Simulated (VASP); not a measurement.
Wanted: an ASE script for a VASP 6.6.1 run.

```yaml
Task: single point
Functional: TPSS
Dispersion: D4
Potentials_or_basis: VASP PAW PBE potentials, release 64 (Au, Sb)
Cutoff: 520 eV
k_mesh: 5 × 5 × 5
Occupations: tetrahedron
Spin: spin-orbit coupling, no magnetisation
Further_INCAR_settings: ALGO = Normal; EDIFF = 1.00e-06; NBANDS = 34
```

The structure of Sb2Au lies in Sb2Au.cif:

```cif
data_Sb2Au
_cell_length_a 6.65600000
_cell_length_b 6.65600000
_cell_length_c 6.65600000
_cell_angle_alpha 90.00000000
_cell_angle_beta 90.00000000
_cell_angle_gamma 90.00000000
_space_group_name_H-M_alt 'Fm-3m'
_space_group_name_Hall '-F 4 2 3'
_space_group_IT_number 225
loop_
_space_group_symop_operation_xyz
'x,y,z'
'-x,-y,-z'
'-y,x,z'
'y,-x,-z'
'-x,-y,z'
'x,y,-z'
'y,-x,z'
'-y,x,-z'
'x,-y,-z'
'-x,y,z'
'-y,-x,-z'
'y,x,z'
'-x,y,-z'
'x,-y,z'
'y,x,-z'
'-y,-x,z'
'z,x,y'
'-z,-x,-y'
'z,-y,x'
'-z,y,-x'
'z,-x,-y'
'-z,x,y'
'z,y,-x'
'-z,-y,x'
'-z,x,-y'
'z,-x,y'
'-z,-y,-x'
'z,y,x'
'-z,-x,y'
'z,x,-y'
'-z,y,x'
'z,-y,-x'
'y,z,x'
'-y,-z,-x'
'x,z,-y'
'-x,-z,y'
'-y,z,-x'
'y,-z,x'
'-x,z,y'
'x,-z,-y'
'-y,-z,x'
'y,z,-x'
'-x,-z,-y'
'x,z,y'
'y,-z,-x'
'-y,z,x'
'x,-z,y'
'-x,z,-y'
'x,y+1/2,z+1/2'
'-x,-y+1/2,-z+1/2'
'-y,x+1/2,z+1/2'
'y,-x+1/2,-z+1/2'
'-x,-y+1/2,z+1/2'
'x,y+1/2,-z+1/2'
'y,-x+1/2,z+1/2'
'-y,x+1/2,-z+1/2'
'x,-y+1/2,-z+1/2'
'-x,y+1/2,z+1/2'
'-y,-x+1/2,-z+1/2'
'y,x+1/2,z+1/2'
'-x,y+1/2,-z+1/2'
'x,-y+1/2,z+1/2'
'y,x+1/2,-z+1/2'
'-y,-x+1/2,z+1/2'
'z,x+1/2,y+1/2'
'-z,-x+1/2,-y+1/2'
'z,-y+1/2,x+1/2'
'-z,y+1/2,-x+1/2'
'z,-x+1/2,-y+1/2'
'-z,x+1/2,y+1/2'
'z,y+1/2,-x+1/2'
'-z,-y+1/2,x+1/2'
'-z,x+1/2,-y+1/2'
'z,-x+1/2,y+1/2'
'-z,-y+1/2,-x+1/2'
'z,y+1/2,x+1/2'
'-z,-x+1/2,y+1/2'
'z,x+1/2,-y+1/2'
'-z,y+1/2,x+1/2'
'z,-y+1/2,-x+1/2'
'y,z+1/2,x+1/2'
'-y,-z+1/2,-x+1/2'
'x,z+1/2,-y+1/2'
'-x,-z+1/2,y+1/2'
'-y,z+1/2,-x+1/2'
'y,-z+1/2,x+1/2'
'-x,z+1/2,y+1/2'
'x,-z+1/2,-y+1/2'
'-y,-z+1/2,x+1/2'
'y,z+1/2,-x+1/2'
'-x,-z+1/2,-y+1/2'
'x,z+1/2,y+1/2'
'y,-z+1/2,-x+1/2'
'-y,z+1/2,x+1/2'
'x,-z+1/2,y+1/2'
'-x,z+1/2,-y+1/2'
'x+1/2,y,z+1/2'
'-x+1/2,-y,-z+1/2'
'-y+1/2,x,z+1/2'
'y+1/2,-x,-z+1/2'
'-x+1/2,-y,z+1/2'
'x+1/2,y,-z+1/2'
'y+1/2,-x,z+1/2'
'-y+1/2,x,-z+1/2'
'x+1/2,-y,-z+1/2'
'-x+1/2,y,z+1/2'
'-y+1/2,-x,-z+1/2'
'y+1/2,x,z+1/2'
'-x+1/2,y,-z+1/2'
'x+1/2,-y,z+1/2'
'y+1/2,x,-z+1/2'
'-y+1/2,-x,z+1/2'
'z+1/2,x,y+1/2'
'-z+1/2,-x,-y+1/2'
'z+1/2,-y,x+1/2'
'-z+1/2,y,-x+1/2'
'z+1/2,-x,-y+1/2'
'-z+1/2,x,y+1/2'
'z+1/2,y,-x+1/2'
'-z+1/2,-y,x+1/2'
'-z+1/2,x,-y+1/2'
'z+1/2,-x,y+1/2'
'-z+1/2,-y,-x+1/2'
'z+1/2,y,x+1/2'
'-z+1/2,-x,y+1/2'
'z+1/2,x,-y+1/2'
'-z+1/2,y,x+1/2'
'z+1/2,-y,-x+1/2'
'y+1/2,z,x+1/2'
'-y+1/2,-z,-x+1/2'
'x+1/2,z,-y+1/2'
'-x+1/2,-z,y+1/2'
'-y+1/2,z,-x+1/2'
'y+1/2,-z,x+1/2'
'-x+1/2,z,y+1/2'
'x+1/2,-z,-y+1/2'
'-y+1/2,-z,x+1/2'
'y+1/2,z,-x+1/2'
'-x+1/2,-z,-y+1/2'
'x+1/2,z,y+1/2'
'y+1/2,-z,-x+1/2'
'-y+1/2,z,x+1/2'
'x+1/2,-z,y+1/2'
'-x+1/2,z,-y+1/2'
'x+1/2,y+1/2,z'
'-x+1/2,-y+1/2,-z'
'-y+1/2,x+1/2,z'
'y+1/2,-x+1/2,-z'
'-x+1/2,-y+1/2,z'
'x+1/2,y+1/2,-z'
'y+1/2,-x+1/2,z'
'-y+1/2,x+1/2,-z'
'x+1/2,-y+1/2,-z'
'-x+1/2,y+1/2,z'
'-y+1/2,-x+1/2,-z'
'y+1/2,x+1/2,z'
'-x+1/2,y+1/2,-z'
'x+1/2,-y+1/2,z'
'y+1/2,x+1/2,-z'
'-y+1/2,-x+1/2,z'
'z+1/2,x+1/2,y'
'-z+1/2,-x+1/2,-y'
'z+1/2,-y+1/2,x'
'-z+1/2,y+1/2,-x'
'z+1/2,-x+1/2,-y'
'-z+1/2,x+1/2,y'
'z+1/2,y+1/2,-x'
'-z+1/2,-y+1/2,x'
'-z+1/2,x+1/2,-y'
'z+1/2,-x+1/2,y'
'-z+1/2,-y+1/2,-x'
'z+1/2,y+1/2,x'
'-z+1/2,-x+1/2,y'
'z+1/2,x+1/2,-y'
'-z+1/2,y+1/2,x'
'z+1/2,-y+1/2,-x'
'y+1/2,z+1/2,x'
'-y+1/2,-z+1/2,-x'
'x+1/2,z+1/2,-y'
'-x+1/2,-z+1/2,y'
'-y+1/2,z+1/2,-x'
'y+1/2,-z+1/2,x'
'-x+1/2,z+1/2,y'
'x+1/2,-z+1/2,-y'
'-y+1/2,-z+1/2,x'
'y+1/2,z+1/2,-x'
'-x+1/2,-z+1/2,-y'
'x+1/2,z+1/2,y'
'y+1/2,-z+1/2,-x'
'-y+1/2,z+1/2,x'
'x+1/2,-z+1/2,y'
'-x+1/2,z+1/2,-y'
loop_
_atom_site_label
_atom_site_type_symbol
_atom_site_symmetry_multiplicity
_atom_site_Wyckoff_symbol
_atom_site_fract_x
_atom_site_fract_y
_atom_site_fract_z
_atom_site_occupancy
Au1 Au 4 a 0.0000000000 0.0000000000 0.0000000000 1
Sb1 Sb 8 c 0.2500000000 0.2500000000 0.7500000000 1
```

One way to write it, as run:

run.py

```python
from ase.calculators.vasp import Vasp
from ase.dft.bandgap import bandgap
from ase.io import read

atoms = read('Sb2Au.cif', primitive_cell=True, subtrans_included=False)
calc = Vasp(
    directory='calc',
    xc='tpss',
    pp='PBE',
    setups='materialsproject',
    prec='Accurate',
    encut=520,
    ediff=1e-06,
    ismear=-5,
    sigma=0.05,
    lreal=False,
    lasph=True,
    nelm=60,
    algo='Normal',
    isif=2,
    lwave=False,
    lcharg=True,
    lorbit=11,
    lsorbit=True,
    gga_compat=False,
    lmaxmix=4,
    lmixtau=True,
    ivdw=13,
    lvhar=True,
    kpts=[5, 5, 5],
    gamma=True,
    nbands=34,
)
atoms.calc = calc

print('energy (eV):', atoms.get_potential_energy())
print('free energy (eV):', atoms.get_potential_energy(force_consistent=True))
print('forces (eV/A):')
print(atoms.get_forces())
print('stress (eV/A^3, Voigt):', atoms.get_stress())
print('Fermi level (eV):', calc.get_fermi_level())
gap, top, bottom = bandgap(calc)
print('band gap (eV):', gap, 'from (spin, k, band)', top, 'to', bottom)
```

Potentials or basis: VASP PAW PBE potentials, release 64 (Au, Sb).

Command:

```bash
$ python run.py
```

It gave:

```yaml
Pressure: 2.6 GPa
Valence_electrons_inside_the_program's_atomic_spheres: Au 9.75; Sb 2.38
Dispersion_energy_per_atom: -0.758 eV
```

Caveat: the PAW data sets were made with another functional, which shifts forces and pressure a little.

Run time: 10 min on 1 thread of Intel(R) Xeon(R) Platinum 8259CL CPU @ 2.50GHz (Skylake/Cascade Lake), on a shared host, peak memory 0.5 GiB.
